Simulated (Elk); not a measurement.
# HgSe (F-43m) in Elk: a series of runs

The runs below take HgSe through equation of state, with LDA.

All numbers are computed with Elk 11.2.3 (patched build); they aren't measurements. Logs are shortened: lines on timing, memory, paths and dates and some standing lists are left out, and cuts for length are marked.

**Measured values to compare with.**

“The pseudo-binary mercury chalcogenide alloy HgSe0.7S0.3 at high pressure: a mechanism of the zinc blende/cinnabar reconstructive phase transition”, 2002, arxiv:cond-mat/0209548 quotes, for a bulk crystal of HgSe: bulk modulus 51.6 ± 0.2 GPa.

How close the calculation comes is told below.

## Step 1: The structure

It takes space group F-43m (No. 216, cubic). The conventional cell has a = 6.078 Å, b = 6.078 Å, c = 6.078 Å, α = 90.00°, β = 90.00°, γ = 90.00°. Around Hg (site symmetry -43m) lie 4 Se at 2.63 Å. Around Se (site symmetry -43m) lie 4 Hg at 2.63 Å.

## Step 2: Equation of state, LDA, 26.38 Å³/atom (volume scaled by 0.94)

elk.in reads:

```
tasks
  0

xctype
  3

rgkmax
  10.0

gmaxvr
  20.0

lmaxapw
  10

lmaxo
  8

nrmtscf
  1.5

nxlo
  2

lorbcnd
  .true.

nempty
  8

epspot
  1e-06

epsengy
  1e-05

maxscl
  120

stype
  3

swidth
  0.001837466

tforce
  .true.

sppath
  './'

avec
  0.00000000000 5.62564321188 5.62564321188
  5.62564321188 0.00000000000 5.62564321188
  5.62564321188 5.62564321188 0.00000000000

atoms
  2
  'Hg.in'
  1
  0.0000000000 0.0000000000 0.0000000000   0.000 0.000 0.000
  'Se.in'
  1
  0.7500000000 0.7500000000 0.7500000000   0.000 0.000 0.000

ngridk
  8 8 8
```

Hg.in reads:

```
 'Hg'                                       : spsymb
 'mercury'                                  : spname
  -80.0000                                  : spzn
   365653.2015                              : spmass
  0.223607E-06    2.5100    36.5968    700    : rminsp, rmt, rmaxsp, nrmt
  22                                        : nstsp
   1   0   1   2.00000  T                   : nsp, lsp, ksp, occsp, spcore
   2   0   1   2.00000  T
   2   1   1   2.00000  T
   2   1   2   4.00000  T
   3   0   1   2.00000  T
   3   1   1   2.00000  T
   3   1   2   4.00000  T
   3   2   2   4.00000  T
   3   2   3   6.00000  T
   4   0   1   2.00000  T
   4   1   1   2.00000  T
   4   1   2   4.00000  T
   4   2   2   4.00000  T
   4   2   3   6.00000  T
   4   3   3   6.00000  T
   4   3   4   8.00000  T
   5   0   1   2.00000  T
   5   1   1   2.00000  F
   5   1   2   4.00000  F
   5   2   2   4.00000  F
   5   2   3   6.00000  F
   6   0   1   2.00000  F
   1                                        : apword
    0.1500   0  F                           : apwe0, apwdm, apwve
   0                                        : nlx
   5                                        : nlorb
   0   2                                    : lorbl, lorbord
    0.1500   0  F                           : lorbe0, lorbdm, lorbve
    0.1500   1  F
   1   2                                    : lorbl, lorbord
    0.1500   0  F                           : lorbe0, lorbdm, lorbve
    0.1500   1  F
   2   2                                    : lorbl, lorbord
    0.1500   0  F                           : lorbe0, lorbdm, lorbve
    0.1500   1  F
   1   2                                    : lorbl, lorbord
    0.1500   0  F                           : lorbe0, lorbdm, lorbve
   -2.2710   0  T
   2   2                                    : lorbl, lorbord
    0.1500   0  F                           : lorbe0, lorbdm, lorbve
   -0.3442   0  T
```

Se.in reads:

```
 'Se'                                       : spsymb
 'selenium'                                 : spname
  -34.0000                                  : spzn
   143935.2749                              : spmass
  0.342997E-06    2.1500    37.1314    500    : rminsp, rmt, rmaxsp, nrmt
  12                                        : nstsp
   1   0   1   2.00000  T                   : nsp, lsp, ksp, occsp, spcore
   2   0   1   2.00000  T
   2   1   1   2.00000  T
   2   1   2   4.00000  T
   3   0   1   2.00000  T
   3   1   1   2.00000  T
   3   1   2   4.00000  T
   3   2   2   4.00000  F
   3   2   3   6.00000  F
   4   0   1   2.00000  F
   4   1   1   2.00000  F
   4   1   2   2.00000  F
   1                                        : apword
    0.1500   0  F                           : apwe0, apwdm, apwve
   0                                        : nlx
   5                                        : nlorb
   0   2                                    : lorbl, lorbord
    0.1500   0  F                           : lorbe0, lorbdm, lorbve
    0.1500   1  F
   1   2                                    : lorbl, lorbord
    0.1500   0  F                           : lorbe0, lorbdm, lorbve
    0.1500   1  F
   2   2                                    : lorbl, lorbord
    0.1500   0  F                           : lorbe0, lorbdm, lorbve
    0.1500   1  F
   2   2                                    : lorbl, lorbord
    0.1500   0  F                           : lorbe0, lorbdm, lorbve
   -1.9444   0  T
   0   2                                    : lorbl, lorbord
    0.1500   0  F                           : lorbe0, lorbdm, lorbve
   -0.6402   0  T
```

Potentials or basis: APW+lo converged.

Command:

```
$ OMP_NUM_THREADS=2 elk
```

INFO.OUT:

```text
┌─────────────────────────┐
│ Elk code version 11.2.3 │
└─────────────────────────┘

All units are atomic (Hartree, Bohr, etc.)

┌─────────────────────────────────────────────────┐
│ Ground-state run starting from atomic densities │
└─────────────────────────────────────────────────┘

Lattice vectors :
   0.000000000       5.625643212       5.625643212
   5.625643212       0.000000000       5.625643212
   5.625643212       5.625643212       0.000000000

Reciprocal lattice vectors :
 -0.5584415035      0.5584415035      0.5584415035
  0.5584415035     -0.5584415035      0.5584415035
  0.5584415035      0.5584415035     -0.5584415035

Unit cell volume      :    356.0791550
Brillouin zone volume :   0.6966153732

Muffin-tin inner radius fraction :   0.1000000000E-01

Nuclei treated as point charges

Species : 1 (Hg)
 parameters loaded from : Hg.in
 name : mercury
 nuclear charge    :   -80.00000000
 electronic charge :    80.00000000
 atomic mass :    365653.2015
 muffin-tin radius :    2.510000000
 number of radial points in muffin-tin :   1049
 inner part over the whole radius :   0.9850681109E-02
 number on inner part of muffin-tin    :    758
 approximate nuclear radius :   0.1038385165E-03
 number of mesh points to nuclear radius :    413
 atomic positions (lattice), magnetic fields (Cartesian) :
  1 :   0.00000000  0.00000000  0.00000000    0.00000000  0.00000000  0.00000000

Species : 2 (Se)
 parameters loaded from : Se.in
 name : selenium
 nuclear charge    :   -34.00000000
 electronic charge :    34.00000000
 atomic mass :    143935.2749
 muffin-tin radius :    2.150000000
 number of radial points in muffin-tin :    749
 inner part over the whole radius :   0.9900560885E-02
 number on inner part of muffin-tin    :    534
 approximate nuclear radius :   0.7785908700E-04
 number of mesh points to nuclear radius :    273
 atomic positions (lattice), magnetic fields (Cartesian) :
  1 :   0.75000000  0.75000000  0.75000000    0.00000000  0.00000000  0.00000000

Total number of atoms per unit cell :    2
Total muffin-tin volume :    107.8681587
 ratio of muffin-tin to unit cell volume :   0.3029330901

Spin treatment :
 spin-unpolarised

Number of Bravais lattice symmetries :   48
Number of crystal symmetries         :   24
Crystal has no inversion symmetry
Complex Hermitian eigensolver will be used

k-point grid :      8     8     8
k-point offset :    0.000000000       0.000000000       0.000000000
k-point set is reduced with full crystal symmetry group
Total number of k-points :       43

Muffin-tin radius times maximum |G+k| :    10.00000000
 using average radius
Maximum |G+k| for APW functions       :    4.291845494
Maximum (1/2)|G+k|²                   :    9.209968870
Maximum |G| for potential and density :    20.00000000
Constant for pseudocharge density :   13
 order of it for each species :   20  20
 order of it for pair densities of each species (exact exchange by exxq0 0: 22) :   20  16
Radial integration step length :    1

G-vector grid sizes :     54    54    54
Number of G-vectors :    47855

Maximum angular momentum used for
 APW functions            :   10
 outer part of muffin-tin :    8
 inner part of muffin-tin :    2

Total nuclear charge    :   -114.0000000
Total core charge       :    80.00000000
Total valence charge    :    34.00000000
Total excess charge     :    0.000000000
Total electronic charge :    114.0000000

Effective Wigner radius, rₛ :   0.9068129147

Number of empty states         :     16
Total number of valence states :     34
Total number of core states    :     80

Conduction state local-orbitals added automatically
Third-order local-orbitals added for an l without core states : F
Total number of local-orbitals :    226

Exchange-correlation functional :      3     0     0
 Perdew-Wang/Ceperley-Alder, Phys. Rev. B 45, 13244 (1992)
 gradient requirement :    0
 local density approximation (LDA)

Smearing type :    3
[... 16 lines left out ...]

Energies :
 Fermi                       :     0.56852815602333E-01
[... 54 lines left out ...]
 muffin-tins (core leakage)
  species : 1 (Hg)
   atom 1                    :    78.14740036     (  0.3869029490E-03)
  species : 2 (Se)
   atom 1                    :    31.93288545     (  0.3095449285E-03)
 total in muffin-tins        :    110.0802858
 total calculated charge     :    113.9994426
 total charge                :    114.0000000
 error                       :   0.5574319644E-03

RMS change in Kohn-Sham potential (target) :   0.1175749904     (  0.1000000000E-05)
Absolute change in total energy (target)   :   0.3913113807     (  0.1000000000E-04)

[... 13 loops left out; their totals and residuals stand in TOTENERGY.OUT and RMSDVS.OUT ...]

┌──────────────────┐
│ Loop number : 16 │
└──────────────────┘

Energies :
 Fermi                       :     0.19191139306461
 sum of occupied eigenvalues :     -13516.750004640
 electron kinetic            :      25155.018851890
 core electron kinetic       :      24738.395113087
 Coulomb                     :     -46785.430419908
 Coulomb potential           :     -38077.552836531
 nuclear-nuclear             :     -1733.3906559604
 electron-nuclear            :     -52052.301151947
 Madelung                    :     -27746.654001643
 xc potential                :     -594.21601999900
 exchange                    :     -436.28377009398
 correlation                 :     -11.474147362753
 electron entropic           :    -0.20035462130831E-04
 total energy                :     -22078.169505510

Density of states at Fermi energy :    1.640905152
 (states/Hartree/unit cell)

Estimated indirect band gap :   0.2006453222E-01
 from k-point 1 to k-point 2
Estimated direct band gap   :   0.2680388005E-01
 at k-point 2

Charges :
 core                        :    80.00000000
 valence                     :    34.00000000
 interstitial                :    3.909994632
 muffin-tins (core leakage)
  species : 1 (Hg)
   atom 1                    :    78.33329407     (  0.3665580273E-03)
  species : 2 (Se)
   atom 1                    :    31.75671130     (  0.3056109243E-03)
 total in muffin-tins        :    110.0900054
 total calculated charge     :    113.9994559
 total charge                :    114.0000000
 error                       :   0.5441370375E-03

RMS change in Kohn-Sham potential (target) :   0.8310957525E-08 (  0.1000000000E-05)
Absolute change in total energy (target)   :   0.5255256838E-05 (  0.1000000000E-04)

Convergence targets achieved

┌──────────────────┐
│ Loop number : 17 │
└──────────────────┘

Energies :
 Fermi                       :     0.19191139120455
 sum of occupied eigenvalues :     -13516.750005012
 electron kinetic            :      25155.018851345
 core electron kinetic       :      24738.395112691
 Coulomb                     :     -46785.430419782
 Coulomb potential           :     -38077.552836506
 nuclear-nuclear             :     -1733.3906559604
 electron-nuclear            :     -52052.301151804
 Madelung                    :     -27746.654001529
 xc potential                :     -594.21601985094
 exchange                    :     -436.28377009198
 correlation                 :     -11.474147362912
 electron entropic           :    -0.20035462180381E-04
 total energy                :     -22078.169505927

Density of states at Fermi energy :    1.640905154
 (states/Hartree/unit cell)

Estimated indirect band gap :   0.2006453180E-01
 from k-point 1 to k-point 2
Estimated direct band gap   :   0.2680387961E-01
 at k-point 2

Charges :
 core                        :    80.00000000
 valence                     :    34.00000000
 interstitial                :    3.909994625
 muffin-tins (core leakage)
  species : 1 (Hg)
   atom 1                    :    78.33329407     (  0.3665580297E-03)
  species : 2 (Se)
   atom 1                    :    31.75671131     (  0.3056109181E-03)
 total in muffin-tins        :    110.0900054
 total calculated charge     :    113.9994559
 total charge                :    114.0000000
 error                       :   0.5441370373E-03

┌──────────────────────────────┐
│ Self-consistent loop stopped │
└──────────────────────────────┘

Warning : core states of species 1 leak from the muffin-tin :   0.3665580297E-03

Warning : core states of species 2 leak from the muffin-tin :   0.3056109181E-03

Wrote STATE.OUT

Forces :
 species :    1 (Hg)
  atom :    1
   Hellmann-Feynman          :    -0.00000000    0.00000000    0.00000000
   IBS                       :     0.00000000    0.00000000    0.00000000
   total force               :     0.00000000    0.00000000    0.00000000
   total magnitude           :     0.00000000
 species :    2 (Se)
  atom :    1
   Hellmann-Feynman          :     0.00000000    0.00000000   -0.00000000
   IBS                       :    -0.00000000   -0.00000000    0.00000000
   total force               :    -0.00000000   -0.00000000   -0.00000000
   total magnitude           :     0.00000000
```

Run time: 2.9 min. Hardware: 2 threads of Arm Neoverse V1, shared host; peak memory 0.25 GiB.

Results:

```yaml
Free_energy: -600777.5980 eV
Band_gap_on_the_k_mesh: none (metal or under the smearing width)
Density_of_states_at_the_Fermi_level: 0.06 states/eV per cell
```

Caveat: some core charge leaks from the spheres.

## Step 3: Equation of state, LDA, 26.94 Å³/atom (volume scaled by 0.96)

Changes to elk.in since step 2:

```diff
@@ -52,5 +52,5 @@
 avec
-  0.00000000000 5.62564321188 5.62564321188
-  5.62564321188 0.00000000000 5.62564321188
-  5.62564321188 5.62564321188 0.00000000000
+  0.00000000000 5.66526172298 5.66526172298
+  5.66526172298 0.00000000000 5.66526172298
+  5.66526172298 5.66526172298 0.00000000000
```

Hg.in is that of step 2.

Se.in is that of step 2.

Potentials or basis: APW+lo converged.

Command:

```
$ OMP_NUM_THREADS=2 elk
```

It took 3 min on 2 threads of Arm Neoverse V1, shared host; peak memory 0.25 GiB.

The run converged. Its results:

```
Free energy                          : -600777.6184 eV
Band gap on the k mesh               : none (metal or under the smearing width)
Density of states at the Fermi level : 0.06 states/eV per cell
```

Caveat: some core charge leaks from the spheres.

## Step 4: Equation of state, LDA, 27.51 Å³/atom (volume scaled by 0.98)

Changes to elk.in since step 3:

```diff
@@ -52,5 +52,5 @@
 avec
-  0.00000000000 5.66526172298 5.66526172298
-  5.66526172298 0.00000000000 5.66526172298
-  5.66526172298 5.66526172298 0.00000000000
+  0.00000000000 5.70433372811 5.70433372811
+  5.70433372811 0.00000000000 5.70433372811
+  5.70433372811 5.70433372811 0.00000000000
```

Hg.in is that of step 3.

Se.in is that of step 3.

Command:

```
$ OMP_NUM_THREADS=2 elk
```

It took 3.1 min on 2 threads of Arm Neoverse V1, shared host; peak memory 0.25 GiB.

The run converged. Its results:

- Free energy: -600777.6289 eV
- Band gap on the k mesh: none (metal or under the smearing width)
- Density of states at the Fermi level: 0.06 states/eV per cell

Caveat: some core charge leaks from the spheres.

## Step 5: Equation of state, LDA, 28.07 Å³/atom

Changes to elk.in since step 4:

```diff
@@ -52,5 +52,5 @@
 avec
-  0.00000000000 5.70433372811 5.70433372811
-  5.70433372811 0.00000000000 5.70433372811
-  5.70433372811 5.70433372811 0.00000000000
+  0.00000000000 5.74287769274 5.74287769274
+  5.74287769274 0.00000000000 5.74287769274
+  5.74287769274 5.74287769274 0.00000000000
```

Hg.in is that of step 4.

Se.in is that of step 4.

Command:

```
$ OMP_NUM_THREADS=2 elk
```

Wall time 3.1 min (2 threads of Arm Neoverse V1, shared host); peak memory 0.26 GiB.

It converged, with:

```yaml
Free_energy: -600777.6304 eV
Band_gap_on_the_k_mesh: none (metal or under the smearing width)
Density_of_states_at_the_Fermi_level: 0.06 states/eV per cell
```

Caveat: some core charge leaks from the spheres.

## Step 6: Equation of state, LDA, 28.63 Å³/atom (volume scaled by 1.02)

Changes to elk.in since step 5:

```diff
@@ -52,5 +52,5 @@
 avec
-  0.00000000000 5.74287769274 5.74287769274
-  5.74287769274 0.00000000000 5.74287769274
-  5.74287769274 5.74287769274 0.00000000000
+  0.00000000000 5.78091110382 5.78091110382
+  5.78091110382 0.00000000000 5.78091110382
+  5.78091110382 5.78091110382 0.00000000000
```

Hg.in is that of step 5.

Se.in is that of step 5.

Potentials or basis: APW+lo converged.

Command:

```
$ OMP_NUM_THREADS=2 elk
```

Run time: 3.2 min. Hardware: 2 threads of Arm Neoverse V1, shared host; peak memory 0.26 GiB.

Results (log left out):

```
Free energy                          : -600777.6241 eV
Band gap on the k mesh               : none (metal or under the smearing width)
Density of states at the Fermi level : 0.06 states/eV per cell
```

Caveat: some core charge leaks from the spheres.

## Step 7: Equation of state, LDA, 29.19 Å³/atom (volume scaled by 1.04)

Changes to elk.in since step 6:

```diff
@@ -52,5 +52,5 @@
 avec
-  0.00000000000 5.78091110382 5.78091110382
-  5.78091110382 0.00000000000 5.78091110382
-  5.78091110382 5.78091110382 0.00000000000
+  0.00000000000 5.81845053937 5.81845053937
+  5.81845053937 0.00000000000 5.81845053937
+  5.81845053937 5.81845053937 0.00000000000
```

Hg.in is that of step 6.

Se.in is that of step 6.

Command:

```
$ OMP_NUM_THREADS=2 elk
```

It took 3.3 min on 2 threads of Arm Neoverse V1, shared host; peak memory 0.26 GiB.

Results (log left out):

```yaml
Free_energy: -600777.6109 eV
Band_gap_on_the_k_mesh: none (metal or under the smearing width)
Density_of_states_at_the_Fermi_level: 0.06 states/eV per cell
```

Caveat: some core charge leaks from the spheres.

## Step 8: Equation of state, LDA, 29.75 Å³/atom (volume scaled by 1.06)

Changes to elk.in since step 7:

```diff
@@ -52,5 +52,5 @@
 avec
-  0.00000000000 5.81845053937 5.81845053937
-  5.81845053937 0.00000000000 5.81845053937
-  5.81845053937 5.81845053937 0.00000000000
+  0.00000000000 5.85551173304 5.85551173304
+  5.85551173304 0.00000000000 5.85551173304
+  5.85551173304 5.85551173304 0.00000000000
```

Hg.in is that of step 7.

Se.in is that of step 7.

Command:

```
$ OMP_NUM_THREADS=2 elk
```

Run time: 3.4 min. Hardware: 2 threads of Arm Neoverse V1, shared host; peak memory 0.26 GiB.

It converged, with:

```
Free energy                          : -600777.5914 eV
Band gap on the k mesh               : none (metal or under the smearing width)
Density of states at the Fermi level : 0.07 states/eV per cell
```

Caveat: some core charge leaks from the spheres.

## Step 9: Equation of state, LDA

Potentials or basis: APW+lo converged.

This step only gathers the single runs of the series.

What came out:

* Equilibrium volume: 27.89 Å³/atom
* Bulk modulus: 58 GPa
* Pressure derivative of the bulk modulus: 4.9

Energy against volume, from the lowest point:
| volume (Å³/atom) | energy (meV/atom) |
| --- | --- |
| 26.383 | 16.20 |
| 26.944 | 6.01 |
| 27.505 | 0.78 |
| 28.067 | 0.00 |
| 28.628 | 3.16 |
| 29.189 | 9.78 |
| 29.751 | 19.51 |

Spin-orbit coupling is left out, which matters for the levels of Hg. LDA usually gives volumes a few per cent too small.

## Step 10: Comparison with measurements

Step 9. Against the measured bulk modulus of HgSe, 51.6 GPa (quoted in “The pseudo-binary mercury chalcogenide alloy HgSe0.7S0.3 at high pressure: a mechanism of the zinc blende/cinnabar reconstructive phase transition”, 2002, arxiv:cond-mat/0209548), the calculated 58 GPa is off by +12.0 %. The fit is for a static lattice scaled at fixed shape and fixed fractional positions.
